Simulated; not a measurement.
**FeS (P4/nmm)**

These are results of an electronic-structure code, DFT PBE+D3(BJ), scalar-relativistic, plane waves, PAW, not measurements.

Plane waves to 420 eV, a k mesh through Γ of 12×12×10 on the computed 4-atom cell and Gaussian smearing (0.10 eV); no spin polarisation.

The structure is relaxed at this level of theory with its symmetry kept. This form isn't the usual stable structure of the compound.

```
Fe S
1.0
     3.56578    0.00000    0.00000
     0.00000    3.56578    0.00000
     0.00000    0.00000    4.86531
Fe S
2 2
Cartesian
  0.0000 0.0000 0.0000
  1.7829 1.7829 0.0000
  0.0000 1.7829 1.2121
  1.7829 0.0000 3.6532
```

- Space group: P4/nmm (No. 129)
- Volume per atom: 104.4 bohr³
- Kohn–Sham band gap: none (metal)
- Density of states at the Fermi level: 1.76 states/eV per cell
- Löwdin character within 0.5 eV of the Fermi level: Fe 3d 82 %, S 3p 13 %
- Bader charges (e): Fe (2 in the cell) 0.57, S (2 in the cell) -0.57

A ferromagnetic start lost its moments in a first run, so spin was left out; other magnetic orders weren't tried.

Time and hardware: a run of the PBE+D3(BJ) single point behind this (4 atoms in its input) took 61 s of wall time on one thread of Intel Xeon Platinum 8559C (Emerald Rapids). The host was shared with other jobs. The program was a development build.
